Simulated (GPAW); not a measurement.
A run of GPAW 26.7.0 is set up as follows.

run.py

```python
from ase import Atoms
from ase.dft.bandgap import bandgap
from ase.io import write
from ase.units import GPa
from gpaw import GPAW, PW, setup_paths

setup_paths.insert(0, '.')

atoms = Atoms(['In', 'In', 'Se', 'Se', 'Se'],
              cell=[[3.9754087609, 0.0, 0.0],
                    [1.986098734, 3.4440312671, 0.0],
                    [0.0164400351, 0.028333768, 9.864078364]],
              scaled_positions=[[0.66684806, 0.66583123, 0.1896293],
                                [0.33315194, 0.33416877, 0.8103707],
                                [0.6665612, 0.66881569, 0.67634528],
                                [0.3334388, 0.33118431, 0.32365472],
                                [0.0, 0.0, 0.0]],
              pbc=True)

calc = GPAW(mode=PW(600),
            xc='PBEsol',
            kpts={'size': (5, 5, 2), 'gamma': True},
            occupations={'name': 'fermi-dirac', 'width': 0.05},
            nbands=37,
            convergence={'density': 1e-05, 'energy': 1e-05},
            maxiter=150,
            txt='gpaw.txt')
atoms.calc = calc
energy = atoms.get_potential_energy()
forces = atoms.get_forces()
stress = atoms.get_stress()
calc.write('gs.gpw')
write('result.traj', atoms)
print(f'Energy: {energy:.6f} eV')
print('Forces (eV/A):')
print(forces.round(4))
print('Stress (GPa):', (stress / GPa).round(3))
print('Fermi level:', round(calc.get_fermi_level(), 4), 'eV')
print(f'Gap: {bandgap(calc)[0]:.4f} eV, direct: {bandgap(calc, direct=True)[0]:.4f} eV')

path = atoms.cell.bandpath('XGY,LGZ,NGM,RG', npoints=60, eps=1e-4)
bs_calc = calc.fixed_density(kpts=path, symmetry='off', nbands=61,
                             convergence={'bands': 'CBM+6.0', 'eigenstates': 1e-6}, txt='bands.txt')
bs = bs_calc.band_structure()
bs.write('bs.json')
print(f'Gap on the path: {bandgap(bs_calc)[0]:.4f} eV')
```

Potentials or basis: PAW data sets generated in the run's folder for this functional, pw.

Run with:

```console
$ gpaw-setup -f PBEsol In Se
$ OMP_NUM_THREADS=1 python run.py
```

Question: What does it give for the band gap along the path?

Answer: 0.23 eV, indirect (least direct gap 0.49 eV).

Question: Estimate the largest force.

Answer: 0.114 eV/Å.

Forces in eV/Å, atoms in the order of the input:
```
In  -0.003 -0.003 -0.114
In   0.003  0.003  0.114
Se  -0.001 -0.002  0.031
Se   0.001  0.002 -0.031
Se   0.000  0.000  0.000
```

Caveat: spin-orbit coupling is left out, which moves the levels of the heavy elements; the mesh misses the band edges, which the band path finds closer together.

Cost: the PBEsol band structure behind this (5 atoms in its input) took 3.9 min (wall time) on one thread of Intel Xeon Platinum 8259CL (Skylake/Cascade Lake). The host was shared, so the time is rough.
